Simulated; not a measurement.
# BaBrF, relaxed

The start is BaBrF, a database structure at a slightly changed volume. Where does it settle when we relax the atoms in a fixed cell, and what is it like there?

Program: an electronic-structure code. Level of theory: DFT, PBEsol, spin-orbit coupling, plane waves, PAW. These are calculated values, not measurements.

## Step 1: The structure

Symmetry: P4/nmm, No. 129, tetragonal system. Conventional cell: a = 4.501 Å, b = 4.501 Å, c = 7.430 Å, α = 90.00°, β = 90.00°, γ = 90.00°. Ba (site symmetry 4mm) is surrounded by 4 F at 2.66 Å and 5 Br at 3.40 to 3.41 Å. Br (site symmetry 4mm) has 5 Ba at 3.40 to 3.41 Å and 4 F at 3.44 Å as nearest neighbours. F (site symmetry -4m2) is surrounded by 4 Ba at 2.66 Å.

As a file:

```xyz
6
Lattice="4.5013 0.0000 0.0000 0.0000 4.5013 0.0000 0.0000 0.0000 7.4299" Properties=species:S:1:pos:R:3 pbc="T T T"
Ba    1.1253    1.1253    1.4199
Ba    3.3760    3.3760    6.0101
Br    1.1253    1.1253    4.8272
Br    3.3760    3.3760    2.6027
F     3.3760    1.1253    0.0000
F     1.1253    3.3760    0.0000
```

The first density is read from a saved solution for the starting cell.

## Step 2: The walk to rest

input.yaml

```yaml
crystal:
  lattice:
    - [4.50129754, 0.0, 0.0]
    - [0.0, 4.50129754, 0.0]
    - [0.0, 0.0, 7.42993678]
  atoms:
    - { symbol: Ba, position: [0.25, 0.25, 0.1911] }
    - { symbol: Ba, position: [0.75, 0.75, 0.8089] }
    - { symbol: Br, position: [0.25, 0.25, 0.6497] }
    - { symbol: Br, position: [0.75, 0.75, 0.3503] }
    - { symbol: F, position: [0.75, 0.25, 0.0] }
    - { symbol: F, position: [0.25, 0.75, 0.0] }
  symmetry: { tolerance: 0.0003 }
kpoints:
  mp_grid: { grid: [5, 5, 3], shift: [0, 0, 0] }
magnetization:
  noncollinear: true
  spin_orbit: true
scf:
  occupations: { method: fermi_dirac, width: 0.0495 }
  lower_state_search: "off"
hamiltonian:
  pseudopotentials: { kind: paw_fr }
  xc: pbesol
basis:
  ecutwfc: 420
  fft_grid_basis: typed
relax:
  max_steps: 60
  f_tol: 0.03
output:
  forces: true
  stress: true
  eigenvalues: true
  bader: true
  populations: true
  elf: true
  write_potential: true
  volumetric_format: npy
  dos:
    e_range: [-12, 8]
    de: 0.05
    projected: { site_lists: { Ba: [Ba], Br: [Br], F: [F] } }
    method: { smearing: { sigma: 0.1, scheme: gaussian } }
  write_density: true
checkpoint:
  read: saved_state
```

Command:

```console
$ dft run input.yaml --threads 2 --pin off --max-ram 2560MiB --backend cpu --events-out ev --progress --plain --runs-dir out
```

What it wrote, cut to the lines that bear on the results:

```text
Warning: output.stress: scf.convergence.dr2_threshold = 1e-7 eV (the SCF's general default) is looser than the 6e-10 eV advised for a printed stress (1e-10 eV for each atom of the cell: 6). What an SCF threshold leaves in a stress goes as its square root, and in the free energy as the [...]
Warning: checkpoint.read: basis.xc_grid differs: saved 1, current 2 (points along each axis for each point of the dense box; where the key is left out runs that use forces, runs that use the stress, dielectric runs by a finite field, finite-displacement phonons, runs of [...]
Warning: RAYON_NUM_THREADS=2 ignored (pool sized by the plan → 2); use --threads N
[...]
Pseudopotentials: kind: paw_fr
Pseudopotential: Ba, paw_fr, valence charge 10, recommended cutoff 420 eV (normal), Ba.paw#standard-fr
Pseudopotential: Br, paw_fr, valence charge 7, recommended cutoff 420 eV (normal), Br.paw#standard-fr
Pseudopotential: F, paw_fr, valence charge 7, recommended cutoff 420 eV (normal), F.paw#standard-fr
Functional definition: PBEsol
[...]
non-collinear run that drives no moment, with spin-orbit: no starting moment large enough to seed its density (crystal.atoms[].spin), no starting occupations that ask for one, no magnetisation constraint and no magnetic field, so the semilocal B_xc is pinned to zero
Crystal: 6 atoms, lattice volume = 150.543 Å³
Basis set: ecut = 420 eV, 2961 PW (Γ), exchange–correlation on 64×64×100 points (8 copies of the dense FFT grid, shifted against one another)
Bands: 60, of which v1, the nominal top of the filled ones, is band 48 counted from 1 (47 counted from 0)
Symmetry: 16 space group operations + 16 with time reversal
Magnetic group: BNS 129.412 (UNI 1072), of the structure as read, at distance tolerance 1.6e-3 Å
k-points: 12 of 75
Projection manifold: j_resolved (fully-relativistic pseudo-atomic orbitals)
[...]
SCF iter   1: F=—  HF=-18822.302437 eV  |F-HF|=—  |Δ(HF+E_count)|=         —  Δρ=4.50e-3  dr2=2.29e-3  dr2_m=0.00e0 (ungated)  ethr=9.31e-6  |M|=0.00e0 ∫|m|=0.00e0 μB  |m|>n=0.0e0 m-floor=0.0e0 τ_xc=0.0e0  β_m=0.30  ⟨swp⟩=2.8  Hψ=3029  notcnv=0
[...]
spin=Noncollinear: Resta preconditioning applied to the charge; magnetization (m_x, m_y, m_z) channels mix plain (no charge-response kernel on spin).
[...]
relax step   1: F+E_penalty+E_count = -18822.33719331 eV  Δ(F+E_penalty+E_count) = +0.000e0 eV  max|allowed force component| = 5.124e-2 eV/Å  Δτ_max = 0.0000 Å  (6 SCF iters, accepted)
Projection manifold: j_resolved (fully-relativistic pseudo-atomic orbitals)
[...]
spin=Noncollinear: Resta preconditioning applied to the charge; magnetization (m_x, m_y, m_z) channels mix plain (no charge-response kernel on spin).
[...]
SCF iter   5: F=—  HF=-18822.336645 eV  |F-HF|=—  |Δ(HF+E_count)|=   3.30e-7  Δρ=1.68e-5  dr2=4.19e-7  dr2_m=0.00e0 (ungated)  ethr=1.77e-8  |M|=0.00e0 ∫|m|=0.00e0 μB  |m|>n=0.0e0 m-floor=0.0e0 τ_xc=0.0e0  β_m=0.78  ⟨swp⟩=2.9  Hψ=657  notcnv=0  defer=74
```

## Step 3: More of the same log

Output, continued, cut to the lines that bear on the results:

```text
SCF iter   6: F=-18822.336645 eV  HF=-18822.336645 eV  |F-HF|=2.27e-8  |Δ(HF+E_count)|=   1.95e-7  Δρ=4.42e-6  dr2=2.37e-8  dr2_m=0.00e0 (ungated)  ethr=2.08e-10  |M|=0.00e0 ∫|m|=0.00e0 μB  |m|>n=0.0e0 m-floor=0.0e0 τ_xc=0.0e0  ⟨swp⟩=17.7  Hψ=3140  notcnv=0
[...]
relax step   2: F+E_penalty+E_count = -18822.33664542 eV  Δ(F+E_penalty+E_count) = +5.479e-4 eV  max|allowed force component| = 7.822e-2 eV/Å  Δτ_max = 0.0183 Å  (6 SCF iters, rejected (line search))
[...]
relax step   3: F+E_penalty+E_count = -18822.33757439 eV  Δ(F+E_penalty+E_count) = -3.811e-4 eV  max|allowed force component| = 2.042e-3 eV/Å  Δτ_max = 0.0073 Å  (6 SCF iters, accepted)
SCF converged after 6 iterations
Magnetization: |M| = 0.0000 μB,  M = (+0.0000, +0.0000, +0.0000) μB
Absolute magnetization: 0.0000 μB (∫|m|)
  site 0: m = (+0.0000, +0.0000, +0.0000) μB, |m| = 0.0000 μB  (R = 1.10 Å)
[...]
    - { symbol: Br, position: [0.7500000000000001, 0.7500000000000001, 0.3504460913300923] }
    - { symbol: F, position: [0.7500000000000001, 0.25, -4.050189964207281e-37] }
    - { symbol: F, position: [0.25, 0.7500000000000001, -1.2150569892621842e-36] }
--- Löwdin populations: 6 sites ---
  site symbol       q [e]
     0     Ba      8.3247
     1     Ba      8.3247
     2     Br      7.6604
     3     Br      7.6604
     4      F      7.7769
     5      F      7.7769
  spilling = 0.009917 (of n_electrons = 48.000000)
--- Bader charges: 6 sites ---
  site symbol  charge [e]  shift [e]  m_x [muB]  m_y [muB]  m_z [muB]
     0     Ba      1.5927     0.0000     0.0000     0.0000     0.0000
     1     Ba      1.5927     0.0000     0.0000     0.0000     0.0000
     2     Br     -0.7561     0.0000     0.0000     0.0000     0.0000
     3     Br     -0.7561     0.0000     0.0000     0.0000     0.0000
     4      F     -0.8366     0.0000     0.0000     0.0000     0.0000
     5      F     -0.8366     0.0000     0.0000     0.0000     0.0000
  estimated error of the sums over rays = 1.6e-4 e
```

Wall time 66 s (2 threads of an x86-64 CPU, shared host); peak memory 0.85 GiB.

Step by step:

```tsv
step	energy from step 1 (eV/cell)	largest force component (eV/Å)
1	0.0000	0.0512
2x	0.0005	0.0782
3	-0.0004	0.0020
```

Step 1 is the start. 1 step was tried and not accepted (marked x).

The largest move, 0.01 Å, is shared by several atoms, Ba2 among them.

## Step 4: Density of states

States per cell by energy window, from dos.tsv and pdos.tsv (Gaussian smearing of 0.1 eV; eV from the Fermi level):

```tsv
from	to	total	Br p	F p
-6.0	-5.5	0.86	0.09	0.69
-5.5	-5.0	7.90	0.36	7.00
-5.0	-4.5	3.21	0.08	2.98
-4.5	-4.0	0.21	0.19	0.01
-4.0	-3.5	3.56	3.04	0.29
-3.5	-3.0	3.10	2.84	0.13
-3.0	-2.5	4.51	4.18	0.17
-2.5	-2.0	0.61	0.57	0.02
-2.0	-1.5	0.00	0.00	0.00
-1.5	-1.0	0.00	0.00	0.00
-1.0	-0.5	0.00	0.00	0.00
-0.5	0.0	0.00	0.00	0.00
0.0	0.5	0.00	0.00	0.00
0.5	1.0	0.00	0.00	0.00
1.0	1.5	0.00	0.00	0.00
1.5	2.0	0.00	0.00	0.00
2.0	2.5	0.03	0.00	0.00
```

On the mesh the valence top lies at -2.30 eV and the conduction bottom at 2.25 eV on this scale.

## Step 5: Atomic charges

By element, from the tables in the log (a charge is positive for electrons lost): Löwdin charges also hold the electrons that the projection spills.

```tsv
element	atoms	Bader charge (e)	Bader volume (Å³)	Löwdin charge (e)
Ba	2	+1.59	24.6	+1.68
Br	2	-0.76	36.3	-0.66
F	2	-0.84	14.3	-0.78
```

The Löwdin projection spills 1.0 % of the electrons and depends on the orbitals chosen; where it disagrees with Bader's partition, neither is an observable.

## Step 6: Fields in real space

Maps in the plane spanned by b and c at height 0.250 along a (axes of the input's cell), one cell: b runs left to right (14 points from zero), c bottom to top (23 points), 90° apart. Inside the augmentation spheres the fields are the smooth ones.

Valence density. Ten steps from '0' (0.01 e/Å³) to '9' (12.30 e/Å³), finer at the low end (step k begins (100^(k/10) - 1)/99 of the way up):
```
10000001368863
00000000235532
00000000012210
01122110000000
12333321000000
23455432100001
24544542100001
34411443100001
24533542100001
23455432000000
12344321000000
01122110000000
00111100000000
00111100000000
01233210000000
13444431000000
24555542000000
35533553100001
35522553100001
24555542112211
23455432245542
11233211368863
10111101479974
```

ELF less spin currents. Ten even steps from '0' (0.00) to '9' (0.89):
```
20000002798897
10000001588885
00233200146641
14788741001100
58999985100001
89988998400004
99700799720027
99300399720027
99600699720027
89988998510015
68999986200002
25788752000000
01122110000000
00011000000000
03677630000000
48999984000000
79966997100001
89600698200002
89500598101101
59844895025520
18999981279972
12899821698896
20144102895598
```

Atoms within 0.2 Å of the plane, in fractions of b and c: Ba at (0.25, 0.19), Br at (0.25, 0.65), F at (0.75, 1.00).

Along short contacts, where the density is least:

```tsv
contact	length (Å)	minimum at (fraction)	density (e/Å³)	ELF less spin currents
Br3–Ba2	3.398	0.50	0.108	0.10
Br3–Br4	3.882	0.50	0.048	0.05
```

## Step 7: Results

| quantity | value |
| --- | --- |
| moves | 1 |
| energy gained | 0.1 meV/atom |
| largest move | 0.01 Å (Ba) |
| space group (0.01 Å), before / after | P4/nmm / P4/nmm |
| pressure left in the fixed cell | -1.0 GPa |
| gap (mesh) | 4.54 eV, direct |
| Bader charges | Ba +1.59, Br -0.76, F -0.84 e |
| moments | none |

In words: In the fixed cell the largest move of an atom is 0.01 Å. The run held to 16 symmetry operations, so a lower structure without them is not ruled out. The levels show a gap of 4.54 eV, direct at the points sampled. A semilocal functional usually gives too small a gap. Ba loses most charge (+1.59 e on average) and F gains most (-0.84 e). The state carries no moments. No starting moment was given, so this is set by the input, not found.

Caveats: the SCF threshold is loose for a stress.
